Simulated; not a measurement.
Runs of the program on NbB2. The structure is hexagonal, space group P6/mmm (No. 191). Conventional cell: a = 3.086 Å, b = 3.086 Å, c = 3.306 Å, α = 90.00°, β = 90.00°, γ = 120.00°. Nb (site symmetry 6/mmm) has 12 B at 2.43 Å as nearest neighbours. B (site symmetry -6m2) is surrounded by 3 B at 1.78 Å.

```csv
task,level,cell,smearing,gap on the mesh (eV),pressure (GPa),relaxed volume (Å³/atom)
single point,PBE,as given,gaussian 0.029 eV,none,6.3,-
relaxation of cell and atoms,RPBE+D3(BJ),relaxed,fermi-dirac 0.05 eV,-,0.0,(a)
single point,PBE,as given,gaussian 0.03 eV,none,6.3,-
relaxation of cell and atoms,BLYP+D4,relaxed,fermi-dirac 0.05 eV,-,0.0,9.10
relaxation of cell and atoms,BLYP+D3(BJ),relaxed,fermi-dirac 0.05 eV,-,0.0,(b)
relaxation of cell and atoms,revPBE+D3(BJ),relaxed,fermi-dirac 0.05 eV,-,0.0,8.89
relaxation of cell and atoms,RPBE+D4,relaxed,fermi-dirac 0.05 eV,-,0.0,8.91
relaxation of cell and atoms,revPBE+D4,relaxed,fermi-dirac 0.05 eV,none,0.0,8.92
```

Alike in all rows: potentials or basis built-in PAW; no spin polarisation; k mesh 10 × 10 × 8; cutoff (eV) 420.

Fill in the values left out.

(a) 8.18; (b) 9.00.

Caveats: the plane-wave basis is chosen anew once the cell has moved, so the energies of steps on either side of that aren't comparable (some runs); the PAW data sets come from PBE, with cores solved anew for the run's functional, which leaves a small shift of forces and pressure (some runs); pairwise dispersion overbinds metals, which lowers pressure and volume (some runs).

A k mesh can miss the band edges, and the runs leave out spin-orbit coupling on Nb.

A gap of «none» marks a metal or a gap under the smearing width.

Wall time of the runs with 3 atoms in the input: PBE single point (2 runs), 0.34 to 0.43 s each; BLYP+D3(BJ) cell relaxation, 1.4 s; revPBE+D3(BJ) cell relaxation, 1.4 s; BLYP+D4 cell relaxation, 1.7 s; RPBE+D4 cell relaxation, 2.1 s; RPBE+D3(BJ) cell relaxation, 2.1 s; revPBE+D4 cell relaxation, 2.2 s. They ran on 2 threads of AMD EPYC 9R45 (Zen 5). Each time covers all that its run computed. The hosts were shared with other jobs. The program was a development build.
